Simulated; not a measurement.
## Charge transition levels of the C on the N site in GaN, term by term

The calculation used an electronic-structure code, DFT PBE, scalar-relativistic, plane waves, PAW. (420 eV cutoff, 3×3×3 k-mesh, Gaussian smearing of 0.01 eV, collinear spin in charge 0 alone)

Host crystal, relaxed:

```cif
data_structure
_symmetry_space_group_name_H-M 'P 1'
_symmetry_Int_Tables_number 1
_cell_length_a 3.2163
_cell_length_b 3.2163
_cell_length_c 3.2163
_cell_angle_alpha 60.000
_cell_angle_beta 60.000
_cell_angle_gamma 60.000
_cell_volume 23.53
loop_
_atom_site_label
_atom_site_type_symbol
_atom_site_fract_x
_atom_site_fract_y
_atom_site_fract_z
_atom_site_occupancy
Ga1 Ga 0.00000 0.00000 0.00000 1
N1 N 0.75000 0.75000 0.75000 1
```

The C on the N site was set at (0.750, 0.750, 0.750) of the host cell, in a supercell of 8 sites (94 Å³), relaxed at fixed cell in each charge q. The host's Kohn–Sham gap is 1.54 eV and its static dielectric constant 11.0 (mean). For each charge: the supercell's free energy over the neutral one with q electrons exchanged at the valence band top, F(q) − F(0) + qE_v; the image-charge term; and the term that aligns the potential far from the defect with the host's.

| q | F(q) − F(0) + qE_v (eV) | image charge (eV) | alignment (eV) |
| --- | --- | --- | --- |
| +1 | 0.104 | 0.408 | -0.796 |
| 0 | 0.000 | 0.000 | 0.000 |
| -1 | 0.299 | 0.408 | -0.333 |

Add the terms and find the levels between neighbouring charges, ε(q/q′) = [A(q′) − A(q)]/(q − q′), with and without the two corrections.

A(q): -0.283 eV for +1, 0.000 eV for 0, 0.374 eV for -1.
```csv
level,corrected (eV over E_v),uncorrected (eV)
(+1/0),0.28,-0.10
(0/-1),0.37,0.30
```

As a check, a point charge in a simple cubic cell of this volume has q²αe²/(2εL) = 0.408 q² eV (e² = 14.40 eV Å, α = 2.837, L = 4.55 Å); the shape of the real cell can change it somewhat. The term grows as q², so it pushes donor levels down and acceptor levels up. The program doubts the alignment for q = +1, -1, so levels beside it are uncertain by about that term.

Which of these charges is lowest with the Fermi level at the valence band top, at mid-gap and at the conduction band bottom?

The line A(q) + qE_F that lies lowest gives the charge: +1 at E_F = 0.00 eV, -1 at E_F = 0.77 eV, -1 at E_F = 1.54 eV. In charge +1, 0 the cell has partly filled levels, from a carrier spread over the host's bands, a defect level that the small cell broadens into a band, or a degenerate defect level that the symmetric start can't split, so the levels beside it are doubtful. Without the alignment that the program doubts, the level (+1/0) would lie at -0.51 eV, outside the gap, so these runs don't decide whether the defect changes charge there. Charges beyond those computed could lie lower near the band edges.

The neutral defect forms at 3.29 eV with atoms taken from and returned to the elements. What are the formation energies at those three Fermi levels, and what share of sites would hold the defect at 1200 K with E_F at mid-gap, if the host still stood at that temperature?

E_f = E_f(0) + A(q) + qE_F = 3.01, 2.89, 2.12 eV. In the dilute limit the share is exp(−E_f/k_BT) = exp(−2.892/0.1034) = 7.1×10⁻¹³, leaving out degeneracy and vibrational entropy. Both elements stand at their elemental potentials, a limit that the host or competing compounds often put out of reach. The small cell and the narrow Kohn–Sham gap leave errors of tenths of an eV or more, which change the share by orders of magnitude.

This zinc-blende form isn't the usual stable structure of the compound.

Cost: 7 of the runs behind this (inputs of 2 to 8 atoms) needed 1 to 28 s of wall time each (median 2.5 s), on 1 to 4 threads of Arm Neoverse V1 or Arm Neoverse V2 (where recorded). Among them: PBE single point, 1 s on 4 threads; PBE relaxation (3 runs), 2 to 2.8 s each on 4 threads. This isn't a like-for-like benchmark. Some machines were shared, and the program was a development build.
